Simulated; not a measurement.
SrAlGeH, space group P3m1, an SCF with error handling

Run with the Python package of the program (0.2.0).

`robust_sralgeh.py`:
```python
"""Refuse a result for SrAlGeH that has doubts or was not closed by its thresholds."""

import warnings

import dft as az

FUNCTIONAL = "PBEsol"
CUTOFF_EV = 420
MESH = (6, 6, 5)
SCF_TOL = 1e-08


def main() -> None:
    system = (
        az.Lattice.from_parameters(4.26579, 4.26579, 4.967268, alpha=90, beta=90, gamma=120)
        .space_group(156)
        .atom("Sr", (1 / 3, 2 / 3, 0.004601))
        .atom("Al", (0.0, 0.0, 0.458049))
        .atom("Ge", (2 / 3, 1 / 3, 0.561296))
        .atom("H", (0.0, 0.0, 0.105252))
    )

    model = (
        system.calculation()
        .functional(FUNCTIONAL)
        .basis(CUTOFF_EV)
        .kpoints(mesh=MESH)
        .occupations(az.OccupationsMethod.FERMI_DIRAC)
        .scf(tolerance=SCF_TOL)
    )

    with warnings.catch_warnings(record=True) as caught:
        warnings.simplefilter("always")
        result = model.forces().stress().run(threads=1)
    for item in caught:
        if issubclass(item.category, (az.RunWarning, az.DeckWarning)):
            print(item.category.__name__, "-", str(item.message)[:120])
    rep = result.report
    doubts = rep["published_state_doubts"]
    if doubts or rep.get("closed_by") != "deck_thresholds":
        print("rejected:", doubts, rep.get("closed_by"))
    else:
        print(f"accepted: F = {rep['free_energy_ev']:.5f} eV")


if __name__ == "__main__":
    main()
```

```console
$ python robust_sralgeh.py
DeckWarning - output.stress: scf.convergence.dr2_threshold = 1e-8 eV is looser than the 4e-10 eV advised for a printed stress (1e-10 e
accepted: F = -8288.02526 eV
```

Reading the output:
- Absolute energies stand on the zero of these potentials, so only differences at equal settings mean something. A total without «per atom» is that of the cell as typed.
- The structure comes from a database of computed cells and needn't be a stable or known phase.
- Wall time of the script: 3.8 s on 1 thread of Arm Neoverse V2, with other jobs on the host, peak memory 0.42 GiB.
